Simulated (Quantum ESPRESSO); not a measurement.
CuCl in Quantum ESPRESSO: the effect of functional

CuCl:

```
Cu Cl
1.0
     3.91000    0.00000    0.00000
    -1.95500    3.38616    0.00000
     0.00000    0.00000    6.42000
Cu Cl
2 2
Direct
  0.66667 0.33333 0.50000
  0.33333 0.66667 0.00000
  0.66667 0.33333 0.88500
  0.33333 0.66667 0.38500
```

Alike in all runs:

- Program: Quantum ESPRESSO 7.5
- Task: dielectric tensor
- Cutoff: 762 eV
- Density cutoff: 6095 eV
- k mesh: 6 × 6 × 2, shifted
- Occupations: fermi-dirac, width 0.05 eV
- Spin: no spin polarisation

| functional | potentials or basis | pressure (GPa) | largest force (eV/Å) | dielectric constant (mean) |
| --- | --- | --- | --- | --- |
| LDA | GBRV 1.5 LDA | -8.5 | 0.02 | 5.33 |
| PBEsol | GBRV 1.5 PBEsol | -5.9 | 0.03 | 5.19 |
| WC | GBRV 1.5 PBE | -5.9 | 0.04 | 5.27 |
| BLYP | GBRV 1.5 PBE | ? | ? | ? |

What does the run with functional BLYP give?

Pressure 0.7 GPa; largest force 0.08 eV/Å; dielectric constant 4.75 mean.

Caveats: all runs use coarse meshes; the cell is more than 3 GPa from zero pressure, which shifts response properties (some runs); the potentials were made for another functional, which shifts forces and pressure (some runs).

Run times: 4 timed runs behind this (inputs of 4 atoms) took 17 to 22 min of wall time each, on one thread of Intel Xeon at 2.5 GHz (Skylake/Cascade Lake). The hosts were shared with other jobs.
